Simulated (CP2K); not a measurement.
# Cu (Fm-3m) in CP2K: settings compared

Aim: see how the results for Cu move with the level of theory and the settings. Levels: PBE, LDA, PBEsol, r2SCAN. Tasks: band structure.

Everything below comes from runs of CP2K 2026.2. Logs are shortened: lines on timing, memory, paths and dates and some standing lists are left out, and cuts for length are marked.

### Step 1. The crystal as given

It takes space group Fm-3m (No. 225, cubic). Conventional cell: a = 3.615 Å, b = 3.615 Å, c = 3.615 Å, α = 90.00°, β = 90.00°, γ = 90.00°. Around Cu (site symmetry m-3m) lie 12 Cu at 2.56 Å.

### Step 2. Band structure, PBE

cu_bands.inp reads:

```
&GLOBAL
  PROJECT cu_bands
  RUN_TYPE ENERGY_FORCE
  PRINT_LEVEL LOW
&END GLOBAL
&FORCE_EVAL
  METHOD QS
  STRESS_TENSOR ANALYTICAL
  &DFT
    BASIS_SET_FILE_NAME BASIS_MOLOPT_UZH
    POTENTIAL_FILE_NAME POTENTIAL_UZH
    &MGRID
      CUTOFF 450
      REL_CUTOFF 60
      NGRIDS 5
    &END MGRID
    &QS
      METHOD GPW
      EPS_DEFAULT 1.0E-9
    &END QS
    &KPOINTS
      SCHEME MONKHORST-PACK 13 13 13
      GAMMA_CENTERED T
      SYMMETRY T
      SYMMETRY_BACKEND SPGLIB
    &END KPOINTS
    &SCF
      SCF_GUESS ATOMIC
      EPS_SCF 1.0E-6
      MAX_SCF 100
      ADDED_MOS 11
      CHOLESKY OFF
      EPS_EIGVAL 1.0E-7
      &DIAGONALIZATION ON
        ALGORITHM STANDARD
      &END DIAGONALIZATION
      &MIXING ON
        METHOD BROYDEN_MIXING
        ALPHA 0.4
        BETA 1.5
        NBUFFER 8
      &END MIXING
      &SMEAR ON
        METHOD FERMI_DIRAC
        ELECTRONIC_TEMPERATURE 300.56
      &END SMEAR
    &END SCF
    &XC
      &XC_FUNCTIONAL PBE
      &END XC_FUNCTIONAL
    &END XC
    &PRINT
      &KPOINTS ON
      &END KPOINTS
      &MULLIKEN ON
      &END MULLIKEN
      &MO ON
        ENERGIES T
        OCCUPATION_NUMBERS T
        &EACH
          QS_SCF 0
        &END EACH
        ADD_LAST NUMERIC
      &END MO
      &BAND_STRUCTURE
        FILE_NAME bands.bs
        ADDED_MOS 6
        &KPOINT_SET
          UNITS B_VECTOR
          NPOINTS 10
          SPECIAL_POINT GAMMA 0.00000000 0.00000000 0.00000000
          SPECIAL_POINT X 0.50000000 0.00000000 0.50000000
          SPECIAL_POINT W 0.50000000 0.25000000 0.75000000
          SPECIAL_POINT K 0.37500000 0.37500000 0.75000000
          SPECIAL_POINT GAMMA 0.00000000 0.00000000 0.00000000
          SPECIAL_POINT L 0.50000000 0.50000000 0.50000000
          SPECIAL_POINT U 0.62500000 0.25000000 0.62500000
          SPECIAL_POINT W 0.50000000 0.25000000 0.75000000
          SPECIAL_POINT L 0.50000000 0.50000000 0.50000000
          SPECIAL_POINT K 0.37500000 0.37500000 0.75000000
        &END KPOINT_SET
        &KPOINT_SET
          UNITS B_VECTOR
          NPOINTS 10
          SPECIAL_POINT U 0.62500000 0.25000000 0.62500000
          SPECIAL_POINT X 0.50000000 0.00000000 0.50000000
        &END KPOINT_SET
      &END BAND_STRUCTURE
    &END PRINT
  &END DFT
  &SUBSYS
    &CELL
      A 2.5561910140 0.0000000000 0.0000000000
      B 1.2780955070 2.2137263550 0.0000000000
      C 1.2780955070 0.7379087850 2.0871212231
      PERIODIC XYZ
    &END CELL
    &COORD
      Cu  0.0000000000 0.0000000000 0.0000000000
    &END COORD
    &KIND Cu
      BASIS_SET TZVP-MOLOPT-PBE-GTH-q11
      POTENTIAL GTH-PBE-q11
    &END KIND
    &PRINT
      &ATOMIC_COORDINATES ON
      &END ATOMIC_COORDINATES
      &CELL ON
      &END CELL
    &END PRINT
  &END SUBSYS
  &PRINT
    &FORCES ON
    &END FORCES
    &STRESS_TENSOR ON
    &END STRESS_TENSOR
  &END PRINT
&END FORCE_EVAL
```

Potentials or basis: POTENTIAL_UZH Cu GTH-PBE-q11; TZVP-MOLOPT-PBE-GTH basis.

On the command line:

```console
$ OMP_NUM_THREADS=2 cp2k.psmp -i cu_bands.inp -o cu_bands.out
```

cu_bands.out:

```text

 CP2K| version string:                                       CP2K version 2026.2
 CP2K| Input file name                                              cu_bands.inp

 GLOBAL| Force Environment number                                              1
 GLOBAL| Basis set file name                                    BASIS_MOLOPT_UZH
 GLOBAL| Potential file name                                       POTENTIAL_UZH
 GLOBAL| MM Potential file name                                     MM_POTENTIAL
 GLOBAL| Coordinate file name                                      __STD_INPUT__
 GLOBAL| Method name                                                        CP2K
 GLOBAL| Project name                                                   cu_bands
 GLOBAL| Run type                                                   ENERGY_FORCE
 GLOBAL| FFT library                                                       FFTW3
 GLOBAL| Diagonalization library                                       ScaLAPACK
 GLOBAL| Cholesky decomposition library                                ScaLAPACK
 GLOBAL| DGEMM library                                                      BLAS
 GLOBAL| Direct generalized diagonalization requested                          F
 GLOBAL| Matrix multiplication library                                 ScaLAPACK
 GLOBAL| Global print level                                                  LOW
 GLOBAL| Total number of message passing processes                             1
 GLOBAL| Number of threads for this process                                    2
 GLOBAL| CPU model name                                                  UNKNOWN

 CELL| Volume [angstrom^3]:                                            11.810408
 CELL| Vector a [angstrom]:       2.556     0.000     0.000   |a| =     2.556191
 CELL| Vector b [angstrom]:       1.278     2.214     0.000   |b| =     2.556191
 CELL| Vector c [angstrom]:       1.278     0.738     2.087   |c| =     2.556191
 CELL| Angle (b,c), alpha [degree]:                                    60.000000
 CELL| Angle (a,c), beta  [degree]:                                    60.000000
 CELL| Angle (a,b), gamma [degree]:                                    60.000000
 CELL| Numerically orthorhombic:                                              NO
 CELL| Periodicity                                                           XYZ

 CELL_REF| Volume [angstrom^3]:                                        11.810408
 CELL_REF| Vector a [angstrom     2.556     0.000     0.000   |a| =     2.556191
 CELL_REF| Vector b [angstrom     1.278     2.214     0.000   |b| =     2.556191
 CELL_REF| Vector c [angstrom     1.278     0.738     2.087   |c| =     2.556191
 CELL_REF| Angle (b,c), alpha [degree]:                                60.000000
 CELL_REF| Angle (a,c), beta  [degree]:                                60.000000
 CELL_REF| Angle (a,b), gamma [degree]:                                60.000000
 CELL_REF| Numerically orthorhombic:                                          NO
 CELL_REF| Periodicity                                                       XYZ

 GENERATE|  Preliminary Number of Bonds generated:                             0
 GENERATE|  Achieved consistency in connectivity generation.

 *******************************************************************************
 *******************************************************************************
 **            Copyright (C) by CP2K developers group (2000-2026)             **
 *******************************************************************************

 TOTAL NUMBERS AND MAXIMUM NUMBERS

  Total number of            - Atomic kinds:                                   1
                             - Atoms:                                          1
                             - Shell sets:                                     1
                             - Shells:                                        10
                             - Primitive Cartesian functions:                  6
                             - Cartesian basis functions:                     40
                             - Spherical basis functions:                     34

  Maximum angular momentum of the orbital basis functions:                     3

 MODULE QUICKSTEP: ATOMIC COORDINATES IN ANGSTROM

   Atom Kind Element         X             Y             Z       Z(eff)     Mass
      1    1 Cu   29      0.000000      0.000000      0.000000  11.0000  63.5460

 SCF PARAMETERS         Density guess:                                    ATOMIC
                        --------------------------------------------------------
[... 33 lines left out ...]
 BRILLOUIN| List of Kpoints [2 Pi/Bohr]                                       84
 BRILLOUIN| Number           Weight            X              Y              Z
 BRILLOUIN|     1           0.00364       -0.46154       -0.46154       -0.46154
 BRILLOUIN|     2           0.01092       -0.46154       -0.46154       -0.38462
 BRILLOUIN|     3           0.01092       -0.46154       -0.46154       -0.30769
 BRILLOUIN|     4           0.01092       -0.46154       -0.46154       -0.23077
 BRILLOUIN|     5           0.01092       -0.46154       -0.46154       -0.15385
 BRILLOUIN|     6           0.01092       -0.46154       -0.46154       -0.07692
[... 32 lines left out ...]
 BRILLOUIN|    39           0.02185       -0.46154        0.15385        0.23077
 BRILLOUIN|    40           0.02185       -0.46154        0.15385        0.30769
 [... further k-points ...]
 *******************************************************************************

 Extrapolation method: initial_guess

 Number of electrons:                                                         11
 Number of occupied orbitals:                                                  6
 Number of molecular orbitals:                                                17

 Number of orbital functions:                                                 34
 Number of independent orbital functions:                                     34

 SCF WAVEFUNCTION OPTIMIZATION

  Step     Update method      Time    Convergence         Total energy    Change
  ------------------------------------------------------------------------------
     1 NoMix/Diag. 0.40E+00   25.3     1.35475249       -47.8061702265 -4.78E+01
     2 Broy./Diag. 0.40E+00   15.5     0.07485502       -47.0904584322  7.16E-01
     3 Broy./Diag. 0.40E+00   15.6     0.01246960       -47.6881741001 -5.98E-01
     4 Broy./Diag. 0.40E+00   15.7     0.00493349       -47.7910314429 -1.03E-01
     5 Broy./Diag. 0.40E+00   15.6     0.00098085       -47.7842702137  6.76E-03
     6 Broy./Diag. 0.40E+00   15.9     0.00041125       -47.7928943776 -8.62E-03
     7 Broy./Diag. 0.40E+00   15.8     0.00006481       -47.7927589611  1.35E-04
     8 Broy./Diag. 0.40E+00   15.6     0.00006005       -47.7933606098 -6.02E-04
     9 Broy./Diag. 0.40E+00   15.7     0.00000511       -47.7932406827  1.20E-04
    10 Broy./Diag. 0.40E+00   15.5     0.00000622       -47.7932584974 -1.78E-05
    11 Broy./Diag. 0.40E+00   15.5     0.00000023       -47.7932465434  1.20E-05

  *** SCF run converged in    11 steps ***

  Electronic density on regular grids:        -10.9999998269        0.0000001731
  Core density on regular grids:               10.9999999874       -0.0000000126
  Total charge density on r-space grids:        0.0000001605
  Total charge density g-space grids:           0.0000001605

  Overlap energy of the core charge distribution:               0.00000001460844
  Self energy of the core charge distribution:                -64.66825314045649
  Core Hamiltonian energy:                                     22.16424483772965
  Hartree energy:                                               2.42931876401539
  Exchange-correlation energy:                                 -7.71852466951786
  Electronic entropic energy:                                  -0.00003234979362
  Fermi energy:                                                 0.24579177871304

  Total energy:                                               -47.79324654340766
  Total energy (extrapolated to T->0):                        -47.79323036851085

 MO| EIGENVALUES AND OCCUPATION NUMBERS FOR K POINT 1
 MO|
 MO|  Index      Eigenvalue [a.u.]        Eigenvalue [eV]             Occupation
 MO|      1               0.048834               1.328828               2.000000
 MO|      2               0.125952               3.427324               2.000000
 MO|      3               0.125952               3.427325               2.000000
 MO|      4               0.179161               4.875222               2.000000
 MO|      5               0.179161               4.875223               2.000000
 MO|      6               0.187915               5.113435               2.000000
[... 310 lines left out ...]
 MO|     16               1.952422              53.128106               0.000000
 MO|     17               2.185916              59.481788               0.000000
 MO| Sum:                                                              12.000000
 MO| E(Fermi):            0.245792 a.u.          6.688334 eV
 MO| Band gap:            0.251118 a.u.          6.833278 eV

 [... the levels of further k-points ...]

 !-----------------------------------------------------------------------------!
                     Mulliken Population Analysis

 #  Atom  Element  Kind  Atomic population                           Net charge
       1     Cu       1         11.000000                              0.000000
 # Total charge                             11.000000                  0.000000

 !-----------------------------------------------------------------------------!

 KPOINTS| Band Structure Calculation
 KPOINTS| Number of k-point sets                                               2
 KPOINTS| Number of added MOs/bands                                            6
 KPOINTS| Number of k-points in set    1                                      91
 KPOINTS| In units of b-vector [2pi/Bohr]
 KPOINTS| Special point     1       GAMMA     0.000000     0.000000     0.000000
 KPOINTS| Special point     2           X     0.500000     0.000000     0.500000
 KPOINTS| Special point     3           W     0.500000     0.250000     0.750000
 KPOINTS| Special point     4           K     0.375000     0.375000     0.750000
 KPOINTS| Special point     5       GAMMA     0.000000     0.000000     0.000000
 KPOINTS| Special point     6           L     0.500000     0.500000     0.500000
 KPOINTS| Special point     7           U     0.625000     0.250000     0.625000
 KPOINTS| Special point     8           W     0.500000     0.250000     0.750000
 KPOINTS| Special point     9           L     0.500000     0.500000     0.500000
 KPOINTS| Special point    10           K     0.375000     0.375000     0.750000
 KPOINTS| Number of k-points in set    2                                      11
 KPOINTS| In units of b-vector [2pi/Bohr]
 KPOINTS| Special point     1           U     0.625000     0.250000     0.625000
 KPOINTS| Special point     2           X     0.500000     0.000000     0.500000

 ENERGY| Total FORCE_EVAL ( QS ) energy [hartree]            -47.793247290840050

 FORCES| Atomic forces [hartree/bohr]
 FORCES|   Atom     x               y               z               |f|
 FORCES|      1 -2.22682211E-14 -9.25669977E-15 -1.78469110E-14   3.00012066E-14
 FORCES| Sum    -2.22682211E-14 -9.25669977E-15 -1.78469110E-14
 FORCES| Total atomic force                                       3.00012066E-14

 STRESS| Analytical stress tensor [bar]
 STRESS|                        x                   y                   z
 STRESS|      x        3.35261699898E+04  -1.41314991138E+01  -1.00280511179E+01
 STRESS|      y       -1.41314991138E+01   3.35411477126E+04  -5.46906486721E+00
 STRESS|      z       -1.00280511179E+01  -5.46906486721E+00   3.35466763963E+04
 STRESS| 1/3 Trace                                             3.35379980329E+04
 STRESS| Determinant                                           3.77234351869E+13

 STRESS| Eigenvectors and eigenvalues of the analytical stress tensor [bar]
 STRESS|                        1                   2                   3
 STRESS| Eigenvalues   3.35137138032E+04   3.35494712484E+04   3.35508090470E+04
 STRESS|      x           0.811910728419     -0.372781555255     -0.449260371211
 STRESS|      y           0.483456023615      0.860711182003      0.159519699113
 STRESS|      z           0.327217423603     -0.346713387737      0.879044131119
```

Wall time 3.5 min (2 threads of Arm Neoverse V1, shared host); peak memory 0.37 GiB.

Results:

- Free energy: -1300.5204 eV
- Pressure: 3.4 GPa
- Band gap on the k mesh: none (metal or under the smearing width)

Levels at the corners of the path, in eV from the Fermi level:
```csv
point,band 3,band 4,band 5,band 6,band 7,band 8
Γ,-3.22,-3.22,-2.40,-2.40,23.94,24.24
X,-1.83,-1.63,-1.63,1.19,7.10,12.73
W,-3.75,-2.45,-1.63,6.02,6.02,8.28
K,-2.97,-2.27,-1.84,4.12,5.55,7.72
Γ,-3.22,-3.22,-2.40,-2.40,23.94,24.24
L,-3.27,-1.80,-1.80,-1.31,3.62,21.45
U,-2.97,-2.27,-1.84,4.12,5.55,7.72
W,-3.75,-2.45,-1.63,6.02,6.02,8.28
L,-3.27,-1.80,-1.80,-1.31,3.62,21.45
K,-2.97,-2.27,-1.84,4.12,5.55,7.72
U,-2.97,-2.27,-1.84,4.12,5.55,7.72
X,-1.83,-1.63,-1.63,1.19,7.10,12.73
```

Caveat: the basis of atomic orbitals isn't converged, which shifts pressures, moduli and gaps.

### Step 3. Band structure, LDA

Changes to cu_bands.inp since step 2:

```diff
@@ -10,3 +10,3 @@
     BASIS_SET_FILE_NAME BASIS_MOLOPT_UZH
-    POTENTIAL_FILE_NAME POTENTIAL_UZH
+    POTENTIAL_FILE_NAME GTH_POTENTIALS
     &MGRID
@@ -14,3 +14,3 @@
       REL_CUTOFF 60
-      NGRIDS 5
+      NGRIDS 4
     &END MGRID
@@ -18,3 +18,3 @@
       METHOD GPW
-      EPS_DEFAULT 1.0E-9
+      EPS_DEFAULT 1.0E-10
     &END QS
@@ -48,3 +48,7 @@
     &XC
-      &XC_FUNCTIONAL PBE
+      &XC_FUNCTIONAL
+        &LDA_X
+        &END LDA_X
+        &LDA_C_PW
+        &END LDA_C_PW
       &END XC_FUNCTIONAL
@@ -98,2 +102,3 @@
     &COORD
+      SCALED
       Cu  0.0000000000 0.0000000000 0.0000000000
@@ -102,3 +107,3 @@
       BASIS_SET TZVP-MOLOPT-PBE-GTH-q11
-      POTENTIAL GTH-PBE-q11
+      POTENTIAL GTH-PADE-q11
     &END KIND
```

Potentials or basis: GTH_POTENTIALS Cu GTH-PADE-q11; TZVP-MOLOPT-PBE-GTH basis.

On the command line:

```console
$ OMP_NUM_THREADS=2 cp2k.psmp -i cu_bands.inp -o cu_bands.out
```

Run time: 3.9 min. Hardware: 2 threads of Arm Neoverse V1, shared host; peak memory 0.39 GiB.

The run converged. Its results:

```yaml
Free_energy: -1308.5772 eV
Pressure: -10.1 GPa
Band_gap_on_the_k_mesh: none (metal or under the smearing width)
```

Levels at the corners of the path, in eV from the Fermi level:
```tsv
point	band 3	band 4	band 5	band 6	band 7	band 8
Γ	-3.33	-3.33	-2.50	-2.50	24.18	24.80
X	-1.94	-1.76	-1.76	1.29	7.14	12.82
W	-3.83	-2.54	-1.76	6.10	6.10	8.42
K	-3.05	-2.36	-1.96	4.19	5.63	7.76
Γ	-3.33	-3.33	-2.50	-2.50	24.18	24.80
L	-3.37	-1.91	-1.91	-1.19	3.61	21.54
U	-3.05	-2.36	-1.96	4.19	5.63	7.76
W	-3.83	-2.54	-1.76	6.10	6.10	8.42
L	-3.37	-1.91	-1.91	-1.19	3.61	21.54
K	-3.05	-2.36	-1.96	4.19	5.63	7.76
U	-3.05	-2.36	-1.96	4.19	5.63	7.76
X	-1.94	-1.76	-1.76	1.29	7.14	12.82
```

Caveat: the basis of atomic orbitals isn't converged, which shifts pressures, moduli and gaps.

### Step 4. Band structure, PBEsol

Changes to cu_bands.inp since step 3:

```diff
@@ -10,3 +10,3 @@
     BASIS_SET_FILE_NAME BASIS_MOLOPT_UZH
-    POTENTIAL_FILE_NAME GTH_POTENTIALS
+    POTENTIAL_FILE_NAME POTENTIAL_UZH
     &MGRID
@@ -44,3 +44,3 @@
         METHOD FERMI_DIRAC
-        ELECTRONIC_TEMPERATURE 300.56
+        ELECTRONIC_TEMPERATURE 580.23
       &END SMEAR
@@ -49,6 +49,6 @@
       &XC_FUNCTIONAL
-        &LDA_X
-        &END LDA_X
-        &LDA_C_PW
-        &END LDA_C_PW
+        &GGA_X_PBE_SOL
+        &END GGA_X_PBE_SOL
+        &GGA_C_PBE_SOL
+        &END GGA_C_PBE_SOL
       &END XC_FUNCTIONAL
@@ -68,8 +68,13 @@
       &END MO
+      &LOWDIN ON
+      &END LOWDIN
+      &HIRSHFELD ON
+        SHAPE_FUNCTION DENSITY
+      &END HIRSHFELD
       &BAND_STRUCTURE
         FILE_NAME bands.bs
-        ADDED_MOS 6
+        ADDED_MOS 2
         &KPOINT_SET
           UNITS B_VECTOR
-          NPOINTS 10
+          NPOINTS 6
           SPECIAL_POINT GAMMA 0.00000000 0.00000000 0.00000000
@@ -87,3 +92,3 @@
           UNITS B_VECTOR
-          NPOINTS 10
+          NPOINTS 6
           SPECIAL_POINT U 0.62500000 0.25000000 0.62500000
@@ -102,3 +107,2 @@
     &COORD
-      SCALED
       Cu  0.0000000000 0.0000000000 0.0000000000
@@ -107,3 +111,3 @@
       BASIS_SET TZVP-MOLOPT-PBE-GTH-q11
-      POTENTIAL GTH-PADE-q11
+      POTENTIAL GTH-PBE-q11
     &END KIND
```

Potentials or basis: POTENTIAL_UZH Cu GTH-PBE-q11; TZVP-MOLOPT-PBE-GTH basis.

On the command line:

```console
$ OMP_NUM_THREADS=2 cp2k.psmp -i cu_bands.inp -o cu_bands.out
```

Run time: 3.9 min. Hardware: 2 threads of Arm Neoverse V1, shared host; peak memory 0.39 GiB.

It converged, with:

| Item | Value |
| --- | --- |
| Free energy | -1297.3940 eV |
| Pressure | -4.8 GPa |
| Band gap on the k mesh | none (metal or under the smearing width) |

Levels at the corners of the path, in eV from the Fermi level:
| point | band 3 | band 4 | band 5 | band 6 | band 7 | band 8 |
| --- | --- | --- | --- | --- | --- | --- |
| Γ | -3.15 | -3.15 | -2.31 | -2.31 | 23.91 | 24.59 |
| X | -1.74 | -1.55 | -1.55 | 1.14 | 7.10 | 12.67 |
| W | -3.70 | -2.36 | -1.55 | 6.01 | 6.01 | 8.30 |
| K | -2.92 | -2.18 | -1.76 | 4.11 | 5.54 | 7.70 |
| Γ | -3.15 | -3.15 | -2.31 | -2.31 | 23.91 | 24.59 |
| L | -3.20 | -1.71 | -1.71 | -1.35 | 3.63 | 21.38 |
| U | -2.92 | -2.18 | -1.76 | 4.11 | 5.54 | 7.70 |
| W | -3.70 | -2.36 | -1.55 | 6.01 | 6.01 | 8.30 |
| L | -3.20 | -1.71 | -1.71 | -1.35 | 3.63 | 21.38 |
| K | -2.92 | -2.18 | -1.76 | 4.11 | 5.54 | 7.70 |
| U | -2.92 | -2.18 | -1.76 | 4.11 | 5.54 | 7.70 |
| X | -1.74 | -1.55 | -1.55 | 1.14 | 7.10 | 12.67 |

Caveat: the potentials were made for another functional, which shifts forces and pressure; the basis of atomic orbitals isn't converged, which shifts pressures, moduli and gaps.

(Part 1 of 2 ends here.)
